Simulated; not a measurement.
Crystal: TePd.

```
CELL_PARAMETERS angstrom
4.15210 0.00000 0.00000
-2.07605 3.59582 0.00000
0.00000 0.00000 5.67190
ATOMIC_POSITIONS crystal
Te 0.66667 0.33333 0.75000
Te 0.33333 0.66667 0.25000
Pd 0.00000 0.00000 0.50000
Pd 0.00000 0.00000 0.00000
```

Base run:

```yaml
Program: an electronic-structure code
Functional: PBEsol
Potentials_or_basis: built-in PAW
Cutoff: "420 eV (not typed: the program's choice for these potentials)"
k_mesh: 7 × 7 × 5
Occupations: fermi-dirac, width 0.05 eV
Spin: no spin polarisation
```

Its results: band gap on the k mesh none (metal or under the smearing width); pressure -0.7 GPa.

Question: The run is repeated on the same cell with these changes: functional from PBEsol to PBE. What comes out?

Answer: Band gap on the k mesh none (metal or under the smearing width); pressure 4.7 GPa.

PBE binds less tightly than PBEsol, so the same cell stands under more pressure.

Caveats: spin-orbit coupling is left out, which moves the levels of the heavy elements; the PAW data sets come from PBE, with cores solved anew for the run's functional, which leaves a small shift of forces and pressure (some runs).

Wall time of the runs with 4 atoms in the input: PBEsol band structure, 2.6 s; PBE band structure, 2.6 s. They ran on 2 threads of AMD EPYC 9R45 (Zen 5). This isn't a like-for-like benchmark. The hosts were shared, so the times are rough. The program was a development build.
